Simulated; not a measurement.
Crystal: SrFe2As2.

```
CELL_PARAMETERS angstrom
0.00000 2.78915 6.14825
2.75875 0.00000 6.14825
2.75875 2.78915 0.00000
ATOMIC_POSITIONS crystal
Sr 0.00000 0.00000 0.00000
As 0.63880 0.63880 0.36120
As 0.36120 0.36120 0.63880
Fe 0.25000 0.25000 0.25000
Fe 0.75000 0.75000 0.75000
```

Base run:

| Property | Result |
| --- | --- |
| Program | unnamed code |
| Functional | PBEsol |
| Potentials or basis | all-electron LAPW, scalar-relativistic |
| Cutoff | 332 eV |
| Density cutoff | 1329 eV |
| Basis error allowed | 0.001 eV/atom |
| k mesh | 7 × 7 × 7 |
| Occupations | fermi-dirac, width 0.05 eV |
| Spin | collinear spin, ferromagnetic start |
| Starting moments | [0.0, 0.0, 0.0, 3.0, 3.0] μB |

Its results: pressure -5.6 GPa; net moment 0.00 μB per cell; site moments Sr -0.00; As +0.00; Fe +1.75, -1.75 μB; largest force 1.027 eV/Å.

Task: The run is repeated on the same cell with these changes: functional from PBEsol to r2SCAN; basis error allowed from 0.001 eV/atom to 0.002 eV/atom. What comes out?

Result: Pressure 3.0 GPa; net moment 5.50 μB per cell; site moments Sr +0.01; As -0.03; Fe +2.75 μB; largest force 0.848 eV/Å.

Caveats: forces of over 1 eV/Å show positions far from the minimum, so gaps and moduli don't describe the material at rest (some runs); only a ferromagnetic start was run, and an antiferromagnetic order may lie lower in energy (some runs).

Not every run made on this cell is shown here.

Wall times with 5 atoms in the input: r2SCAN band structure, 4.8 min on 4 threads of Intel Xeon at 2.5 GHz (Skylake/Cascade Lake); PBEsol single point, 10 min on 4 threads of Intel Xeon Platinum 8488C (Sapphire Rapids). Each time covers all that its run computed. The hosts were shared with other jobs. The program was a development build.
